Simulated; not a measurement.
## A vibration from a frozen displacement in ZrO$_{2}$

These are results of an electronic-structure code, DFT PBE, scalar-relativistic, plane waves, PAW, not measurements. The runs took a 420 eV cutoff, a Γ-centred 8×8×8 mesh and Gaussian smearing (0.05 eV). No spin polarisation. Energies are free energies at this smearing, counted from the undisturbed cell; pressure is positive in compression.

Zero of the scan (as given, not relaxed at this level; it stands at 6.8 GPa; this fluorite-type form isn't the usual structure):

```
Zr O
1.0
     0.00000    2.53500    2.53500
     2.53500    0.00000    2.53500
     2.53500    2.53500    0.00000
Zr O
1 2
Cartesian
  0.0000 0.0000 0.0000
  1.2675 1.2675 1.2675
  3.8025 3.8025 3.8025
```

Every Zr atom is moved by x along the Cartesian unit vector (0.707, 0.707, 0.000); the cell and all other atoms stay fixed. The cell's volume is 32.58 Å³; the moved atoms weigh 91.224 u together and the others 31.998 u. Some rows repeat others by symmetry and weren't run.

```
  x (Å)  ΔE (meV/cell) total force on the moved atoms along the move (eV/Å) pressure (GPa)
-0.1000          28.51                                                0.5944          7.8634
-0.0875          21.61                                                0.5104          7.6030
-0.0750          15.74                                                0.4301          7.3781
-0.0625          10.85                                                0.3531          7.1883
-0.0500           6.90                                                0.2790          7.0334
-0.0375           3.86                                                0.2072          6.9132
-0.0250           1.71                                                0.1372          6.8274
-0.0125           0.43                                                0.0683          6.7760
 0.0000           0.00                                                0.0000          6.7588
 0.0125           0.43                                               -0.0683          6.7760
 0.0250           1.71                                               -0.1372          6.8274
 0.0375           3.86                                               -0.2072          6.9132
 0.0500           6.90                                               -0.2790          7.0334
 0.0625          10.85                                               -0.3531          7.1883
 0.0750          15.74                                               -0.4301          7.3781
 0.0875          21.61                                               -0.5104          7.6030
 0.1000          28.51                                               -0.5944          7.8634
```

**Question.** What frequency belongs to this motion?

**Answer.** The force constant is k = −dF/dx = 5.465 eV/Å², from the parabola through x = -0.0125, 0 and 0.0125. In every cell the moved atoms swing against the rest, so the mass is μ = m₁m₂/(m₁ + m₂) = 23.689 u, and ν̃ = 521.5 cm⁻¹ × √(|k|/μ) = 250 cm⁻¹, at this cell's pressure of 6.8 GPa. To first order in x, and within 1 %, the force on every atom lies along the move and, within each of the two groups, in proportion to the atom's mass, so this is itself a mode at the zone centre of this cell, taken without macroscopic field (the transverse frequency in a polar insulator).

**Question.** How far does the harmonic law reach?

**Answer.** At x = -0.100 Å, kx²/2 = 27.32 meV against the computed 28.51 meV (+4.4 %): the well is still close to harmonic there.

Time and hardware: 9 of the runs behind this (PBE single point; inputs of 3 atoms) needed 1.2 to 4.3 s of wall time each (median 3 s), on one thread of Arm Neoverse V2 or Intel Xeon at 2.7 GHz. Launch command: `dft run input.yaml --threads 1 --pin off --max-ram 2560MiB --backend cpu --events-out ev --progress --plain --runs-dir out`. The hosts were shared with other jobs. The program was a development build.
